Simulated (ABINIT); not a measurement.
Runs of ABINIT 10.8.3 (patched build) on LuAs. The structure is cubic, space group Fm-3m (No. 225). Conventional cell: a = 5.676 Å, b = 5.676 Å, c = 5.676 Å, α = 90.00°, β = 90.00°, γ = 90.00°. Lu (site symmetry m-3m) has 6 As at 2.84 Å as nearest neighbours. As (site symmetry m-3m) has 6 Lu at 2.84 Å as nearest neighbours. The cell is a database's computed one.

```tsv
task	level	potentials or basis	k mesh	mesh quality	gap on the mesh (eV)	pressure (GPa)
band structure	BP86	JTH PAW PBE v2.0	8 × 8 × 8	not flagged	none	1.0
band structure	PW91	JTH PAW PBE v2.0	8 × 8 × 8	not flagged	none	0.5
single point	PBEsol	JTH PAW PBE v2.0	3 × 3 × 3	coarse	none	(b)
band structure	LDA	JTH PAW LDA v2.0	8 × 8 × 8	not flagged	none	(a)
band structure	PBEsol	JTH PAW PBE v2.0	8 × 8 × 8	not flagged	none	-3.0
single point	PBEsol	JTH PAW PBE v2.0	10 × 10 × 10	not flagged	none	-3.0
band structure	WC	JTH PAW PBE v2.0	8 × 8 × 8	not flagged	none	-2.7
band structure	LDA	JTH PAW LDA v2.0 sp	8 × 8 × 8	not flagged	none	-5.6
```

Alike in all rows: no spin polarisation; cell as given; cutoff (eV) 626; smearing fermi-dirac 0.05 eV.

Problem. Estimate the missing entries.

Solution. (a) -5.7; (b) -2.8.

Caveats: some runs use coarse meshes; the PAW data sets were made with another functional, which shifts forces and pressure a little (some runs); spin-orbit coupling is left out, which moves the levels of the heavy elements (some runs); this set keeps more shells in the core, which shifts pressures and gaps (some runs).

A k mesh can miss the band edges, and the runs leave out spin-orbit coupling on As, Lu.

A gap of «none» marks a metal or a gap under the smearing width.

The runs don't all hold the same shells in valence.

Runs at the PBE level aren't shown here.

Wall time of the runs with 2 atoms in the input: PBEsol single point (2 runs), 32 s to 2.7 min each; LDA band structure (2 runs), 3 to 3.9 min each; PW91 band structure, 4.6 min; WC band structure, 5.4 min; PBEsol band structure, 5.5 min; BP86 band structure, 5.7 min. They ran on one thread of Arm Neoverse V1. Launch command: `abinit run.abi > log 2>&1`. Each time covers all that its run computed. The hosts were shared with other jobs.
